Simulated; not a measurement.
SbS₂NCl₆: settings compared

The input file (plane waves):

```yaml
crystal:
  lattice:
    - [0.0, 0.0, 7.091441]
    - [4.6636, -4.000094, 3.54572]
    - [4.6636, 4.000094, -3.54572]
  atoms:
    - { symbol: "N", position: [0.0, 0.5, 0.5] }
    - { symbol: S, position: [0.1834, 0.3166, 0.6834] }
    - { symbol: S, position: [0.8166, 0.6834, 0.3166] }
    - { symbol: Cl, position: [0.2947, 0.7053, 0.2947] }
    - { symbol: Cl, position: [0.7053, 0.2947, 0.7053] }
    - { symbol: Sb, position: [0.0, 0.0, 0.0] }
    - { symbol: Cl, position: [0.2389, 0.1778, 0.1778] }
    - { symbol: Cl, position: [0.2389, 0.8222, 0.8222] }
    - { symbol: Cl, position: [0.7611, 0.1778, 0.1778] }
    - { symbol: Cl, position: [0.7611, 0.8222, 0.8222] }
  symmetry: { tolerance: 0.0003 }
kpoints:
  mp_grid: { grid: [4, 4, 4], shift: [0, 0, 0] }
magnetization:
  spin_polarized: false
scf:
  occupations: { method: fermi_dirac }
hamiltonian:
  pseudopotentials: { kind: paw }
  xc: pbe
basis:
  ecutwfc: 420
output:
  forces: true
  stress: true
  eigenvalues: true
```

Launch command:

```bash
dft run input.yaml --threads 1 --pin off --max-ram 2560MiB --backend cpu --events-out ev --progress --plain --runs-dir out
```

Origin of the cell: a database entry, scaled a little.

The smearing width isn't typed, so it takes its default of 0.1 eV.

Output of this run (shortened):

```
SCF iter   1: F=—  HF=-15152.656404 eV  Δρ=1.16e-3  dr2=2.32e-3  defer=23
SCF iter   2: F=—  HF=-15152.649463 eV  Δρ=7.67e-4  dr2=1.49e-3  defer=27
SCF iter   3: F=—  HF=-15152.649421 eV  Δρ=3.75e-4  dr2=1.92e-4  defer=12
SCF iter   4: F=—  HF=-15152.650049 eV  Δρ=1.00e-4  dr2=2.50e-5  defer=12
SCF iter   5: F=—  HF=-15152.650258 eV  Δρ=5.36e-5  dr2=8.55e-6  defer=12
SCF iter   6: F=—  HF=-15152.650258 eV  Δρ=7.40e-6  dr2=2.46e-7  defer=12
SCF iter   7: F=-15152.650258 eV  HF=-15152.650258 eV  Δρ=4.13e-6  dr2=5.94e-8
SCF 1 converged in 7 iterations: F = -15152.650258 eV  dr2 = 5.94e-8
SCF converged after 7 iterations
Free energy (F): -15152.650258 eV
Harris-Foulkes:  -15152.650258 eV  (|F-HF|=2.95e-8)
Internal energy: -15152.650126 eV  (E = F + TS)
E sigma→0 (E₀):  -15152.650192 eV
Entropy (-TS):   -0.000132 eV (-0.013 meV/atom)
Fermi energy:    2.536427 eV
--- Per-component energies (eV) ---
  E_band       = -533.554912
  E_kinetic    = 1516.151565
  E_local      = -5024.942420  (includes V_loc(G=0)·N_el)
  E_nonlocal   = 645.660772
  E_hartree    = 1958.127920
  E_xc         = -1029.168498
  E_vxc        = -1071.072559  (∫ρ·V_xc dr)
  E_paw        = -9865.600233  (= ΣΔE_a)
  E_vpaw       = -515.609946  (= ΣTr[D̂ρ^β])
  E_aug_tail   = 0.000644  (compensation charges beyond the density's cutoff)
  E_ewald      = -3352.879877
  E_smearing   = -0.000132  (= −TS)
  Σ components = -15152.650258   (vs F -15152.650258, Δ=0.00e0)
--- Forces (eV/Å), atoms counted from 1 ---
  atom   1  N      0.000000     0.000000    -0.000000
  atom   2  S      0.000000     2.370714     0.000000
  atom   3  S      0.000000    -2.370714    -0.000000
[… 2 lines left out …]
  atom   6  Sb     0.000000     0.000000     0.000000
  atom   7  Cl     0.421108    -0.000000     0.440709
  atom   8  Cl    -0.421108    -0.000000     0.440709
  atom   9  Cl     0.421108     0.000000    -0.440709
  atom  10  Cl    -0.421108     0.000000    -0.440709
  max |Σ_I F_I| component: 2.22e-16 eV/Å
--- Stress (GPa, compression-positive) ---
        2.774222       0.000000      -0.000000
        0.000000       6.709245       0.000000
       -0.000000       0.000000       2.598712
  P = ⅓ Tr σ = 4.0274 GPa (40.274 kbar)
```

The same input was run again with these changes:

1. `kpoints.mp_grid.grid` [4, 4, 4] → [2, 2, 2]; `hamiltonian.xc` pbe → revpbe
2. `basis.xc_grid` default → 2; `scf.mixing.algorithm` default → msr1; `scf.mixing.beta` default → 0.2; `scf.mixing.ndim` default → 8
3. `scf.occupations.method` fermi_dirac → tetrahedron_uncorrected
4. `scf.mixing` default → { algorithm: anderson, beta: 0.005, ndim: 1 }; `scf.max_iter` default → 75

```
 run        end  SCF iterations  P (GPa)  max force component (eV/Å)  moment (μB)  ΔE(σ→0) (meV/atom)
base  converged               7     4.03                       2.371            –                   0
   1  converged               7     5.50                       2.478            –                   –
   2  converged               8     4.03                       2.371            –                0.00
   3  converged               7     4.03                       2.371            –               -0.01
   4  converged              37     4.03                       2.371            –                0.00
```

Energies are compared only where functional, datasets, charge and starting cell are the same.

Not properties of the system: run 1 (too coarse or loose: `kpoints.mp_grid.grid` = [2, 2, 2]).

Caveats of the base run: no spin-orbit coupling, though heavy elements are present; the database entry stands far from equilibrium and may be faulty.

Run 1: forces of this functional can be a tenth off on datasets made under PBE.

The base run ran for 15 s on 1 thread of Intel(R) Xeon(R) Platinum 8488C (Sapphire Rapids), on a shared host, peak memory 0.62 GiB, from the program's own first density.
